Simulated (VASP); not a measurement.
The system is MgSc.

```
Sc Mg
1.0
     3.59645    0.00000    0.00000
     0.00000    3.59645    0.00000
     0.00000    0.00000    3.59645
Sc Mg
1 1
Direct
  0.50000 0.50000 0.50000
  0.00000 0.00000 0.00000
```

The cell comes from a database or a generator and needn't be the stable form of this composition.

| Property | Result |
| --- | --- |
| Program | VASP 6.6.1 |
| Task | single point |
| Functional | PBE |
| Potentials or basis | VASP PAW PBE potentials, release 64 (Sc_sv, Mg) |
| Cutoff | 520 eV |
| k mesh | 7 × 7 × 7 |
| Occupations | fermi-dirac, width 0.05 eV |
| Spin | no spin polarisation |

On this cell: pressure 0.0 GPa; largest force zero by symmetry; band gap on the k mesh none (metal or under the smearing width).

The same run follows on a disturbed copy (atoms moved at random, drawn with an rms of 0.05 Å):

```xyz
2
Lattice="3.5965 0.0000 0.0000 0.0000 3.5965 0.0000 0.0000 0.0000 3.5965" Properties=species:S:1:pos:R:3 pbc="T T T"
Sc    1.8203    1.7581    1.8226
Mg    0.0126    0.0211   -0.0119
```

Problem. What does the disturbed cell give?

Solution. The energy (extrapolated to zero smearing) moves by +5.0 meV/atom; pressure 0.0 GPa; largest force 0.278 eV/Å; band gap on the k mesh none (metal or under the smearing width).

Forces in eV/Å, atoms in the order of the input:
```
Sc  -0.037  0.237 -0.141
Mg   0.037 -0.237  0.141
```

Stress tensor (GPa, compression positive):
```
 0.07 -0.02  0.01
-0.02  0.01 -0.07
 0.01 -0.07  0.05
```

Run times: of two timed runs behind this (PBE single point; inputs of 2 atoms), the shorter needed 20 s of wall time and the longer 2.2 min, on one MPI rank of Intel Xeon Platinum 8375C (Ice Lake). Launch command: `mpirun -np 1 vasp_std > vasp.out`. The hosts were shared, so the times are rough.
